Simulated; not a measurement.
A calculation with the program of ZnNi (native input, Cartesian positions):

The input input.yaml:

```yaml
crystal:
  lattice:
    - [2.7541809127, 0.0, 0.0]
    - [0.0, 2.7541809127, 0.0]
    - [0.0, 0.0, 3.214]
  atoms:
    - { symbol: Zn, position_ang: [1.377090456, 1.377090456, 1.607] }
    - { symbol: Ni, spin: 1.0, position_ang: [0.0, 0.0, 0.0] }
hamiltonian:
  xc: r2scan
  pseudopotentials: { kind: paw, core: small }
  hubbard:
    sites: [{ species: Ni, l: d, u_eff: 8.0 }]
    projectors: all-electron-ortho-atomic
magnetization:
  spin_polarized: true
kpoints:
  mp_grid: { grid: [10, 10, 8] }
scf:
  occupations: { method: cold, width: 0.05 }
output:
  forces: true
  stress: true
  eigenvalues: true
  write_density: true
  write_potential: true
  elf: true
  volumetric_format: npy
```

Potentials or basis: built-in PAW.

Command:

```sh
$ dft run input.yaml --threads 1 --pin off --max-ram 2560MiB --backend cpu --events-out ev --progress --plain --runs-dir out
```

Question: Write the same calculation in another form: native input, structure typed inline.

Answer: As run:

input.yaml

```yaml
crystal:
  lattice:
    - [2.7541809127, 0.0, 0.0]
    - [0.0, 2.7541809127, 0.0]
    - [0.0, 0.0, 3.214]
  atoms:
    - { symbol: Zn, position: [0.5, 0.5, 0.5] }
    - { symbol: Ni, position: [0.0, 0.0, 0.0], spin: 1.0 }
hamiltonian:
  xc: r2scan
  pseudopotentials: { kind: paw, core: small }
  hubbard:
    sites: [{ species: Ni, l: d, u_eff: 8.0 }]
    projectors: all-electron-ortho-atomic
magnetization:
  spin_polarized: true
kpoints:
  mp_grid: { grid: [10, 10, 8] }
scf:
  occupations: { method: cold, width: 0.05 }
output:
  forces: true
  stress: true
  eigenvalues: true
  write_density: true
  write_potential: true
  elf: true
  volumetric_format: npy
```

Potentials or basis: built-in PAW.

Command:

```console
$ dft run input.yaml --threads 1 --pin off --max-ram 2560MiB --backend cpu --events-out ev --progress --plain --runs-dir out
```

Both were run:

|  | native input, Cartesian positions | native input, structure typed inline |
| --- | --- | --- |
| Pressure | -9.1 GPa | -9.1 GPa |
| Band gap on the k mesh | none (metal or under the smearing width) | none (metal or under the smearing width) |
| Net moment | 0.01 μB per cell | 0.01 μB per cell |
| Absolute moment | 0.02 μB per cell | 0.02 μB per cell |

Keys that steer only the numerical path or the files written may differ.

Caveat: the magnetic or orbital state may not be the lowest; the PAW data sets come from PBE, with cores solved anew for the run's functional, which leaves a small shift of forces and pressure; the U is typed as a test and isn't derived for this compound; the starting moments weren't kept.

Cost: two timed runs behind this (inputs of 2 atoms) needed 1.9 min of wall time each, on one thread of Arm Neoverse V2. The hosts were shared, and the program was a development build.
